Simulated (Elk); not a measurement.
## Si2W under changes of volume

One of the cells (13.479 Å³/atom); the others are scaled copies at fixed shape and fractional positions:

```
W Si
1.0
    -1.60690    1.60690    3.91495
     1.60690   -1.60690    3.91495
     1.60690    1.60690   -3.91495
W Si
1 2
Direct
  0.00000 0.00000 0.00000
  0.66530 0.66530 0.00000
  0.33470 0.33470 0.00000
```

```yaml
Program: Elk 11.2.3 (patched build)
Functional: PBEsol
Potentials_or_basis: APW+lo converged
rgkmax: 10
k_mesh: 12 × 12 × 12
Occupations: fermi-dirac, width 0.05 eV
Spin: no spin polarisation
```

```tsv
volume (Å³/atom)	energy over the lowest point (meV/atom)	largest force (eV/Å)
12.670	28.86	0.201
12.939	10.11	0.139
13.209	0.81	0.081
13.479	0.00	0.026
13.748	6.82	0.025
14.018	20.47	0.073
14.287	?	?
```

**Question.** What does the run at 14.287 Å³/atom give?

**Answer.** Energy over the lowest point 40.26 meV/atom; largest force 0.119 eV/Å.

Worked out: A Birch-Murnaghan fit of order 3 (a polynomial in V^(-2/3)) to the other rows has its minimum at 13.37 Å³/atom with B0 = V·E''(V) = 234 GPa and B' = 4.5 at fixed shape and positions, which overstates the stiffness. It gives 40.17 meV/atom at 14.287 Å³/atom, against the run's 40.26.

Energies are extrapolated to zero smearing.

Caveats: forces at this basis size can be off by some per cent; some core charge leaks from the spheres.

Cost: 7 timed runs behind this (PBEsol equation of state; inputs of 3 atoms) took 82 to 93 s of wall time each (median 86 s), on 8 threads of AMD EPYC 9R45 (Zen 5). Launch command: `OMP_NUM_THREADS=8 elk`. The hosts were shared, so the times are rough.
